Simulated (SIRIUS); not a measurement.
**CsAu under changes of volume**

One of the cells (38.600 Å³/atom); the others are scaled copies at fixed shape and fractional positions:

```
Au Cs
1.0
     4.25800    0.00000    0.00000
     0.00000    4.25800    0.00000
     0.00000    0.00000    4.25800
Au Cs
1 1
Direct
  0.00000 0.00000 0.00000
  0.50000 0.50000 0.50000
```

```yaml
Program: SIRIUS 7.12.0
Functional: LDA
Potentials_or_basis: all-electron FP-LAPW
Cutoff: 170 eV
Basis: apw+lo standard
k_mesh: 6 × 6 × 6
Occupations: fermi-dirac, width 0.05 eV
Spin: no spin polarisation
```

| volume (Å³/atom) | energy over the lowest point (meV/atom) | gap on the mesh (eV) |
| --- | --- | --- |
| 36.284 | 0.00 | 0.81 |
| 37.056 | ? | ? |
| 37.828 | 16.92 | 0.87 |
| 38.600 | 26.97 | 0.90 |
| 39.372 | 37.66 | 0.92 |
| 40.144 | 49.24 | 0.95 |
| 40.916 | 61.49 | 0.97 |

Problem. What does the run at 37.056 Å³/atom give?

Solution. Energy over the lowest point 7.95 meV/atom; gap on the mesh 0.84 eV.

Worked out: A Birch-Murnaghan fit of order 3 (a polynomial in V^(-2/3)) to the other rows has no minimum within the range. It gives 7.95 meV/atom at 37.056 Å³/atom, against the run's 7.95. A straight line through the other rows of the gap, of slope 1.34 eV per unit of ln V, gives 0.84 eV, against the run's 0.84.

Energies are extrapolated to zero smearing.

Caveats: spin-orbit coupling is left out, which moves the levels of the heavy elements.

A mesh can miss the band edges.

Cost: 7 timed runs behind this (LDA equation of state; inputs of 2 atoms) took 85 to 91 s of wall time each (median 87 s), on one thread of Arm Neoverse V2. The hosts were shared with other jobs, which can slow a run.
